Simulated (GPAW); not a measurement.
# HfC in GPAW: the effect of target pressure

The system is HfC.

```
CELL_PARAMETERS angstrom
0.00000 2.32500 2.32500
2.32500 0.00000 2.32500
2.32500 2.32500 0.00000
ATOMIC_POSITIONS crystal
Hf 0.50000 0.50000 0.50000
C 0.00000 0.00000 0.00000
```

Alike in all runs:

```yaml
Program: GPAW 26.7.0
Task: relaxation of cell and atoms
Functional: PBEsol
Potentials_or_basis: PAW data sets generated in the run's folder for this functional
Cutoff: 800 eV
Basis: pw
k_mesh: 10 × 10 × 10
Occupations: fermi-dirac, width 0.05 eV
Spin: no spin polarisation
```

Each run relaxes the cell or the atoms first.

```tsv
target pressure	target pressure	relaxed volume (Å³/atom)
0 GPa	-	12.29
2 GPa	2 GPa	12.19
5 GPa	5 GPa	12.05
10 GPa	10 GPa	11.86
20 GPa	20 GPa	?
30 GPa	30 GPa	11.16
```

Task: What does the run with target pressure 20 GPa give?

Result: Relaxed volume 11.48 Å³/atom.

Worked out: In Murnaghan's law V^(-B') rises as a straight line in P. The other rows fit best with B' = 3.8, V0 = 12.29 Å³/atom and B0 = 259 GPa, which gives 11.48 Å³/atom at 20 GPa, against the run's 11.48.

Caveats: the real-space grid changes only in steps as the cell moves.

Time and hardware: 6 timed runs behind this (PBEsol cell relaxation; inputs of 2 atoms) took 1.7 to 2.4 min of wall time each (median 1.9 min), on one thread of Intel Xeon Platinum 8259CL (Skylake/Cascade Lake). The hosts were shared, so the times are rough.
